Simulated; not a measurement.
**Nb: from pressures at one cell to lattice constants**

```yaml
crystal:
  lattice:
    - [-1.66395, 1.66395, 1.66395]
    - [1.66395, -1.66395, 1.66395]
    - [1.66395, 1.66395, -1.66395]
  atoms:
    - { symbol: Nb, position: [0.00000, 0.00000, 0.00000] }
```

Conventional cell: a = 3.328 Å, b = 3.328 Å, c = 3.328 Å, α = 90.00°, β = 90.00°, γ = 90.00°. Around Nb (atom 1) lie 8 Nb at 2.88 Å.

The cell is COD entry 4111969, as deposited and not checked against the literature; nothing was relaxed. It differs from other determinations.

All-electron LAPW, scalar-relativistic.

The runs use a Γ-centred 15×15×15 k mesh, Fermi–Dirac smearing of 0.03 eV, basis error target 1 meV/atom, no spin polarisation.

With PBE, a Birch–Murnaghan fit over five volumes gives V0 = 18.16 Å³/atom, B0 = 172.8 GPa and B0′ = 4.09. At the listed cell (18.43 Å³/atom) the functionals give these pressures:

| functional | P (GPa) |
| --- | --- |
| PBE | -2.49 |
| LDA | -12.06 |
| PBEsol | -8.30 |
| r²SCAN | -3.57 |

Question: Taking the stiffness at this cell, B = B0 + B0′P = 162.6 GPa, to hold for all functionals, estimate each one's zero-pressure volume for this shape.

Answer: Murnaghan's form from the cell, V0 = V (1 − B0′P/B)^(−1/B0′), gives LDA 17.27, PBEsol 17.59, r²SCAN 18.04 Å³/atom, against 18.16 for PBE; in length, LDA -1.6 %, PBEsol -1.0 %, r²SCAN -0.2 % from PBE. Each functional's own stiffness differs, by 20 to 30 % at times, and the shifts of volume are uncertain by as much.

Question: A second LDA run at V/V(cell) = 1.04 gives -17.34 GPa. Use both LDA points to improve its estimate.

Answer: The mean modulus over that step is −ΔP/Δln V = 135 GPa. A Murnaghan curve with the same B0′ through both points has B0 = 195 GPa and V0 = 17.16 Å³/atom, which replaces the first estimate of 17.27.

Question: A second PBEsol run at V/V(cell) = 0.96 gives -1.51 GPa. Use both PBEsol points to improve its estimate.

Answer: The mean modulus over that step is −ΔP/Δln V = 166 GPa. A Murnaghan curve with the same B0′ through both points has B0 = 187 GPa and V0 = 17.55 Å³/atom, which replaces the first estimate of 17.59.

Timing: 10 timed runs behind this took 5.1 to 8.2 s of wall time each (median 6.2 s), on one thread (processor not recorded). The program was a development build.
